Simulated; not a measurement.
LaGe3Rh:

```xyz
5
Lattice="-2.2161 2.2161 5.0507 2.2161 -2.2161 5.0507 2.2161 2.2161 -5.0507" Properties=species:S:1:pos:R:3 pbc="T T T"
La    0.0000    0.0000    5.8455
Rh    0.0000    0.0000    2.4130
Ge    0.0000    0.0000    0.0038
Ge    0.0000    2.2161    3.4539
Ge    2.2161    0.0000    3.4539
```

The cell is a database's computed one.

| Quantity | Value |
| --- | --- |
| Program | unnamed code |
| Task | relaxation of cell and atoms |
| Functional | LDA |
| Potentials or basis | built-in PAW |
| Cutoff | 420 eV (not typed: the program's choice for these potentials) |
| k mesh | 9 × 9 × 9 |
| Occupations | fermi-dirac, width 0.05 eV |
| Spin | no spin polarisation |

At the start: volume 19.84 Å³/atom.

How do energy, volume and symmetry change on relaxing?

It ends after 5 steps and the volume is 18.94 Å³/atom (-4.5 %); space group I4mm (No. 107, to 0.05 Å).

Step by step:
```csv
step,energy change (eV),largest force (eV/Å),volume (Å³)
1,0.0000,0.1493,99.22
2,-0.0590,0.0952,92.70
3,-0.0752,0.0273,94.84
4,-0.0754,0.0073,94.71
5,-0.0744,0.0072,94.71
```

Final structure:
```
La Rh Ge
1.0
    -2.18394    2.18394    4.96406
     2.18394   -2.18394    4.96406
     2.18394    2.18394   -4.96406
La Rh Ge
1 1 3
Direct
  0.57969 0.57969 0.00000
  0.23859 0.23859 0.00000
  0.99973 0.99973 0.00000
  0.84189 0.34189 0.50000
  0.34189 0.84189 0.50000
```

Caveat: the plane-wave basis is chosen anew once the cell has moved, so the energies of steps on either side of that aren't comparable; the PAW data sets come from PBE, with cores solved anew for the run's functional, which leaves a small shift of forces and pressure.

The LDA cell relaxation behind this (5 atoms in its input) took 49 s on 2 threads of Intel Xeon Platinum 8488C (Sapphire Rapids), with a peak memory of 0.61 GiB. The command was `dft run input.yaml --threads 2 --pin off --max-ram 5632MiB --backend cpu --events-out ev --progress --plain --runs-dir out`. The host was shared with other jobs. The program was a development build.
